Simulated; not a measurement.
Runs of the program on YS. The structure is cubic, space group Fm-3m (No. 225). Conventional cell: a = 5.487 Å, b = 5.487 Å, c = 5.487 Å, α = 90.00°, β = 90.00°, γ = 90.00°. Y (site symmetry m-3m) is surrounded by 6 S at 2.74 Å. S (site symmetry m-3m) has 6 Y at 2.74 Å as nearest neighbours.

```tsv
task	level	cell	k mesh	cutoff (eV)	mesh quality	gap on the mesh (eV)	pressure (GPa)	relaxed volume (Å³/atom)
projected density of states	HSE06	as given	5 × 5 × 5	420	coarse	none	0.9	-
relaxation of cell and atoms	PBE	relaxed	8 × 8 × 8	420	not flagged	none	0.0	21.16
relaxation of cell and atoms	PBE+D4	relaxed	8 × 8 × 8	420	not flagged	none	0.0	20.55
projected density of states	r2SCAN	as given	5 × 5 × 5	500	coarse	none	2.2	-
relaxation of cell and atoms	PBE+D3(BJ)	relaxed	8 × 8 × 8	420	not flagged	none	0.0	20.46
projected density of states	LDA	as given	5 × 5 × 5	420	coarse	none	(a)	-
projected density of states	r2SCAN0	as given	5 × 5 × 5	500	coarse	none	(b)	-
relaxation of cell and atoms	PBE+D3(BJ)-ATM	relaxed	8 × 8 × 8	420	not flagged	none	0.0	20.54
```

Alike in all rows: potentials or basis built-in PAW; no spin polarisation; smearing fermi-dirac 0.05 eV.

Task: Fill in the values left out.

Result: (a) -3.9; (b) 1.2.

Caveats: some runs use coarse meshes; the PAW data sets come from PBE, with cores solved anew for the run's functional, which leaves a small shift of forces and pressure (some runs); the density of states is complete only up to the lowest level of the last band computed (some runs); the plane-wave basis is chosen anew once the cell has moved, so the energies of steps on either side of that aren't comparable (some runs); pairwise dispersion overbinds metals, which lowers pressure and volume (some runs); the thresholds are loose for stress (some runs).

A k mesh can miss the band edges, and the runs leave out spin-orbit coupling on Y.

A gap of «none» marks a metal or a gap under the smearing width.

Run times: 8 timed runs behind this (inputs of 2 atoms) took 1 to 20 s of wall time each (median 3.9 s), on 2 threads of Arm Neoverse V1. Among them: PBE+D4 cell relaxation, 3.5 s; PBE+D3(BJ) cell relaxation, 4 s; PBE cell relaxation, 4.4 s. Launch command: `dft run input.yaml --threads 2 --pin off --max-ram 5632MiB --backend cpu --events-out ev --progress --plain --runs-dir out`. The times give a sense of scale, and aren't a controlled comparison. The hosts were shared with other jobs. The program was a development build.
